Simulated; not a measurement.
# Li2S: what symmetry allows forces and stress to be

```
Li S
1.0
     0.34248    2.67876    2.67876
     3.02124    0.00000    3.02124
     3.02124    3.02124    0.00000
Li S
2 1
Direct
  0.27283 0.24239 0.24239
  0.77005 0.74332 0.74332
  0.95712 0.01429 0.01429
```

All numbers below come from DFT PBE, scalar-relativistic, plane waves, PAW.

Cutoff 420 eV; k points 8×8×8 on the computed 3-atom cell (Γ-centred); Gaussian smearing, width 0.02 eV; no spin polarisation.

This distorted cell has space group R3m, with 6 operations.

Without a calculation: in which directions can each atom feel a force?

A force must be left unchanged by every operation that keeps its atom in place, so it lies in the space that those operations leave fixed. Atoms that the group maps onto each other feel forces of one size.
```json
{"atom": "Li1", "site symmetry": "3m", "operations at the site": "6", "equivalent to atom": "1", "allowed force (Cartesian)": "along (0.58, -0.58, -0.58)"}
{"atom": "Li2", "site symmetry": "3m", "operations at the site": "6", "equivalent to atom": "2", "allowed force (Cartesian)": "along (0.58, -0.58, -0.58)"}
{"atom": "S3", "site symmetry": "3m", "operations at the site": "6", "equivalent to atom": "3", "allowed force (Cartesian)": "along (0.58, -0.58, -0.58)"}
```

That leaves 3 independent force components of 9, tied by 1 condition that the forces sum to zero, so 2 remain. A relaxation in this cell that keeps the symmetry moves the atoms in these directions alone.

And the stress tensor?

It must be invariant under the point group, which leaves 2 independent components: xx = yy, xx = zz, yy = zz, xz = xy. Further linear relations between components hold in this frame.

Do the computed values obey this?

Yes. Forces (eV/Å):
```
Li1  1.335 -1.335 -1.335
Li2  0.013 -0.013 -0.013
S3  -1.348  1.348  1.348
```

Stress (GPa, compression positive, xx yy zz yz xz xy): 4.63 4.63 4.63 7.74 -7.74 -7.74. The program imposes the same operations on density, forces and stress, so this confirms the analysis and is no independent test of the calculation.

Timing: the PBE single point behind this (3 atoms in its input) took 5.3 s of wall time on one thread (processor not recorded). Command: `dft run input.yaml --threads 1 --pin off --max-ram 1331MiB --backend cpu --events-out ev --progress --plain --runs-dir out`. The program was a development build.
